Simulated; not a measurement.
CaGe2:

```
Ge Ca
1.0
     2.02464    1.16893   10.15447
    -2.02464    1.16893   10.15447
     0.00000   -2.33785   10.15447
Ge Ca
4 2
Direct
  0.35050 0.35050 0.35050
  0.64950 0.64950 0.64950
  0.18517 0.18517 0.18517
  0.81483 0.81483 0.81483
  0.08076 0.08076 0.08076
  0.91924 0.91924 0.91924
```

The cell comes from a database or a generator and needn't be the stable form of this composition.

```yaml
Program: an electronic-structure code
Task: single point
Functional: PBE
Potentials_or_basis: built-in PAW
Cutoff: "420 eV (not typed: the program's choice for these potentials)"
k_mesh: 8 × 8 × 8
Occupations: fermi-dirac, width 0.05 eV
Spin: no spin polarisation
```

On this cell: pressure 0.0 GPa; largest force 0.060 eV/Å; band gap on the k mesh none (metal or under the smearing width).

The same run follows on a disturbed copy (atoms moved at random, drawn with an rms of 0.05 Å):

```
Ge Ca
1.0
     2.02464    1.16893   10.15447
    -2.02464    1.16893   10.15447
     0.00000   -2.33785   10.15447
Ge Ca
4 2
Cartesian
  -0.0117 -0.0374 10.6710
  0.0363 0.0178 19.7709
  -0.0026 0.0236 5.6163
  0.0314 0.0311 24.8075
  0.0199 0.0017 2.4153
  0.0432 0.0014 27.9982
```

Q: What does the disturbed cell give?

A: The energy (extrapolated to zero smearing) moves by +4.5 meV/atom; pressure 0.0 GPa; largest force 0.548 eV/Å; band gap on the k mesh none (metal or under the smearing width).

Forces on the atoms (eV/Å):
```
Ge   0.360  0.393 -0.128
Ge  -0.307 -0.350  0.069
Ge   0.239  0.011 -0.004
Ge  -0.202 -0.069 -0.017
Ca  -0.039 -0.038  0.140
Ca  -0.051  0.054 -0.061
```

Stress tensor (GPa, compression positive):
```
 0.19 -0.05  0.34
-0.05  0.04  0.21
 0.34  0.21 -0.21
```

Timing: of two timed runs behind this (PBE single point; inputs of 6 atoms), the shorter took 17 s of wall time and the longer 68 s, on 2 threads of AMD EPYC 7R43 (Zen 3). Launch command: `dft run input.yaml --threads 2 --pin off --max-ram 5120MiB --backend cpu --events-out ev --progress --plain --runs-dir out`. The hosts were shared, and the program was a development build.
